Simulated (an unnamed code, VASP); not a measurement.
## InAs in VASP and in the unnamed code

The input INCAR:

```
PREC     = Accurate       # precision mode
ENCUT    = 520            # plane-wave cutoff, eV
EDIFF    = 1E-6           # SCF threshold, eV
ISMEAR   = -1             # smearing method
SIGMA    = 0.05           # smearing width, eV
LREAL    = F              # projectors in reciprocal space
LASPH    = T              # aspherical terms in the spheres
NELM     = 60             # most SCF steps
ALGO     = Normal         # electronic algorithm
ISIF     = 2              # what is computed and relaxed
LWAVE    = F              # write WAVECAR
LCHARG   = F              # write CHGCAR
METAGGA  = R2SCAN         # meta-GGA
LMIXTAU  = T
```

Contents of KPOINTS:

```
regular mesh
0
Gamma
  7 7 4
```

The input POSCAR:

```
InAs
1.0
    4.3113997005      0.0000000000      0.0000000000
   -2.1556998503      3.7337816665      0.0000000000
    0.0000000000      0.0000000000      7.0887855800
In As
2 2
Direct
    0.3333333333      0.6666666667      0.0005881400
    0.6666666667      0.3333333333      0.5005881400
    0.3333333333      0.6666666667      0.3749118600
    0.6666666667      0.3333333333      0.8749118600
```

Contents of KPOINTS_OPT:

```
path GMKGALHA,LM,KH
20
line-mode
reciprocal
 0.0000000000  0.0000000000  0.0000000000  G
 0.5000000000  0.0000000000  0.0000000000  M

 0.5000000000  0.0000000000  0.0000000000  M
 0.3333333333  0.3333333333  0.0000000000  K

 0.3333333333  0.3333333333  0.0000000000  K
 0.0000000000  0.0000000000  0.0000000000  G

 0.0000000000  0.0000000000  0.0000000000  G
 0.0000000000  0.0000000000  0.5000000000  A

 0.0000000000  0.0000000000  0.5000000000  A
 0.5000000000  0.0000000000  0.5000000000  L

 0.5000000000  0.0000000000  0.5000000000  L
 0.3333333333  0.3333333333  0.5000000000  H

 0.3333333333  0.3333333333  0.5000000000  H
 0.0000000000  0.0000000000  0.5000000000  A

 0.5000000000  0.0000000000  0.5000000000  L
 0.5000000000  0.0000000000  0.0000000000  M

 0.3333333333  0.3333333333  0.0000000000  K
 0.3333333333  0.3333333333  0.5000000000  H
```

Contents of input.yaml:

```yaml
crystal:
  lattice:
    - [4.3113997005, 0.0, 0.0]
    - [-2.1556998503, 3.7337816665, 0.0]
    - [0.0, 0.0, 7.08878558]
  atoms:
    - { symbol: In, position: [0.3333333333, 0.6666666667, 0.00058814] }
    - { symbol: In, position: [0.6666666667, 0.3333333333, 0.50058814] }
    - { symbol: As, position: [0.3333333333, 0.6666666667, 0.37491186] }
    - { symbol: As, position: [0.6666666667, 0.3333333333, 0.87491186] }
hamiltonian:
  xc: r2scan
  pseudopotentials: { kind: paw }
kpoints:
  mp_grid: { grid: [7, 7, 4] }
  band_path:
    path:
      - [[0.0, 0.0, 0.0], [0.5, 0.0, 0.0], [0.3333333333, 0.3333333333, 0.0], [0.0, 0.0, 0.0], [0.0, 0.0, 0.5], [0.5, 0.0, 0.5], [0.3333333333, 0.3333333333, 0.5], [0.0, 0.0, 0.5]]
      - [[0.5, 0.0, 0.5], [0.5, 0.0, 0.0]]
      - [[0.3333333333, 0.3333333333, 0.0], [0.3333333333, 0.3333333333, 0.5]]
    npoints: 14
scf:
  occupations: { method: fermi_dirac, width: 0.05 }
  n_extra_bands: 10
output:
  forces: true
  stress: true
  eigenvalues: true
  fatbands: false
```

Measurements of this composition are mostly on another form, of space group No. 216.

Alike in both runs: task band structure; functional r2SCAN; k mesh 7 × 7 × 4; occupations fermi-dirac, width 0.05 eV; no spin polarisation.

```csv
,VASP,unnamed code
version,VASP 6.6.1,unnamed code
potentials or method,"VASP PAW PBE potentials, release 64 (In_d, As)",unnamed-code PAW
plane-wave cutoff (eV),520,500
valence electrons in the cell,36,56
```

```csv
,VASP,unnamed code,unnamed code less VASP
gap on the k mesh at the Fermi level (eV),0.13,0.13,+0.002
least direct gap on the mesh (eV),0.13,0.13,+0.002
gap along the band path (eV),0.13,0.13,+0.002
pressure (GPa),-0.1,-0.1,+0.01
```

The two sets of potentials don't hold the same shells in valence.

Caveats: spin-orbit coupling is left out, which moves the levels of the heavy elements; the PAW data sets were made with another functional, which shifts forces and pressure a little (VASP); the PAW data sets come from PBE, with cores solved anew for the run's functional, which leaves a small shift of forces and pressure (unnamed code). r2SCAN opens gaps a little over a GGA but as a rule still falls short of measured ones.

Run times:

- unnamed code: 50 s of wall time on 2 threads of an Intel Xeon at 2.5 GHz (Skylake/Cascade Lake), started by `dft run input.yaml --threads 2 --pin off --max-ram 5632MiB --backend cpu --events-out ev --progress --plain --runs-dir out`.

Each run was timed once on a host shared with other jobs, which can slow it. A time includes anything else that the run computed. The unnamed code was a development build. These times show the scale of the cost.
